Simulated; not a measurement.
## NbIr: pressure against volume per atom

Periodic Kohn-Sham DFT of a crystal at fixed atoms; pressure and stress are positive in compression; the energy is the free energy less that of spherical unpolarised free atoms; site moments are those in the method's own spheres, positive along +z. The results are calculated, by an electronic-structure code.

Cell of the first row (space group P4/mmm, No. 123):
```
CELL_PARAMETERS angstrom
2.78990 0.00000 0.00000
0.00000 2.78990 0.00000
0.00000 0.00000 3.78410
ATOMIC_POSITIONS crystal
Nb 0.50000 0.50000 0.50000
Ir 0.00000 0.00000 0.00000
```

Settings of every row: method all-electron PAW; functional LDA; relativity scalar; k mesh 14x14x11; filling fermi-dirac; smearing width 0.08 eV; nucleus gaussian.

Atom start moment: 0 on all atoms.

Limits: no spin-orbit coupling on heavy atoms.

| row | volume per atom (Å³) | pressure (GPa) |
| --- | --- | --- |
| 1 | 14.727 | 12.167 |
| 2 | 15.04 | ? |
| 3 | 15.353 | -1.086 |
| 4 | 15.51 | -3.965 |
| 5 | 15.667 | -6.688 |
| 6 | 15.823 | -9.263 |
| 7 | 15.98 | -11.699 |
| 8 | 16.293 | -16.175 |
| 9 | 16.607 | -20.174 |

Question: what pressure should row 2 give?

Worked fit of pressure. Take u = (V_r/V)^(2/3) − 1 with V_r = 15.745 Å³ an atom, which is twice the finite (Eulerian) strain; such expansions in the strain, on which the Birch-Murnaghan equation of state is built, carry the rest volume and the bulk modulus. The shown rows have u = 0.04557, 0.01695, 0.01008, 0.00332, -0.00329, -0.00983, -0.02255, -0.03491. Least squares give pressure = −7.9959 + 388.123 × u + 1153.51 × u² + 848 × u³ GPa; a parabola predicts inner rows, each left out in turn, worse (root mean square 0.014 against 0.0059 GPa). The rows lie off it by 0.000, -0.004, 0.001, 0.007, -0.003, 0.001, -0.004, 0.002 (root mean square 0.0035 GPa). The pressure vanishes at u = 0.0195, or V = 15.3 Å³ an atom, and there the bulk modulus at fixed shape and fractions is B = −V dP/dV = (2/3)(1 + u) dP/du = 295 GPa. Letting shape and atoms relax would as a rule lower it, by much in layered, chain or molecular crystals. The withheld row has u = 0.03101, so the fit gives −7.9959 + 388.123 × (0.03101) + 1153.51 × (0.03101)² + 848 × (0.03101)³ = 5.174 GPa.

The calculation gave 5.174 GPa. The fit meets it to the printed digit.

Cost: 9 timed runs behind this (inputs of 2 atoms) took 16 to 21 s of wall time each (median 16 s), on one thread of AMD EPYC 9R45 (Zen 5). Launch command: `dft run input.yaml --threads 1 --pin off --max-ram 3072MiB --backend cpu --events-out ev --progress --plain --runs-dir out`. The hosts were shared, and the program was a development build.
